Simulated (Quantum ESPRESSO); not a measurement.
# MgCo3C in Quantum ESPRESSO: convergence with density cutoff

Input of the first run (density cutoff 144 Ry); the others differ in this setting and in those tied to it:

File pw.in:

```
&CONTROL
  calculation = 'scf'
  prefix = 'pwscf'
  outdir = './tmp'
  pseudo_dir = './pseudo'
  tprnfor = .true.
  tstress = .true.
  disk_io = 'nowf'
/
&SYSTEM
  ibrav = 0
  nat = 5
  ntyp = 3
  ecutwfc = 36
  ecutrho = 144
  nbnd = 46
  occupations = 'smearing'
  smearing = 'mv'
  degauss = 0.00999582
  nspin = 2
  starting_magnetization(1) = 0.1176
  starting_magnetization(2) = 0
  starting_magnetization(3) = 0
/
&ELECTRONS
  conv_thr = 1d-09
  electron_maxstep = 120
  mixing_beta = 0.3
/
ATOMIC_SPECIES
Co    58.9332 Co.GGA_PBE-JTH.UPF
Mg    24.3050 Mg.GGA_PBE-JTH.UPF
C     12.0110 C.GGA_PBE-JTH.UPF
CELL_PARAMETERS angstrom
   3.7623902900    0.0000000000    0.0000000000
   0.0000000000    3.7623902900    0.0000000000
   0.0000000000    0.0000000000    3.7623902900
ATOMIC_POSITIONS crystal
Co     0.5000000000    0.5000000000    0.0000000000
Co     0.5000000000    0.0000000000    0.5000000000
Co     0.0000000000    0.5000000000    0.5000000000
Mg     0.0000000000    0.0000000000    0.0000000000
C      0.5000000000    0.5000000000    0.5000000000
K_POINTS automatic
7 7 7 0 0 0
```

Potentials or basis: JTH 2.0 PBE.

Launch:

```sh
$ OMP_NUM_THREADS=1 pw.x -in pw.in > pw.out
```

The cell comes from a database or a generator and needn't be the stable form of this composition.

Hardware: 1 thread of Arm Neoverse V1, with other jobs on the host.

| density cutoff | energy less the tightest run, at zero smearing (meV/atom) | SCF cycles | CPU time (s) | peak memory (GiB) |
| --- | --- | --- | --- | --- |
| 144 Ry | -9.85 | 18 | 95 | 0.12 |
| 180 Ry | -7.42 | 18 | 98 | 0.14 |
| 216 Ry | -4.80 | 18 | 100 | 0.15 |
| 252 Ry | -3.64 | 18 | 100 | 0.16 |
| 288 Ry | -3.19 | 18 | 100 | 0.19 |
| 360 Ry | -1.13 | 18 | 110 | 0.24 |
| 432 Ry | 0.05 | 18 | 110 | 0.29 |
| 576 Ry | 0.00 | 18 | 120 | 0.38 |

Against the tightest run, the energy stays within 1 meV/atom from 432 Ry on. The tightest run that finished is the yardstick and may itself not be fully converged.

Quantum ESPRESSO was version 7.5.
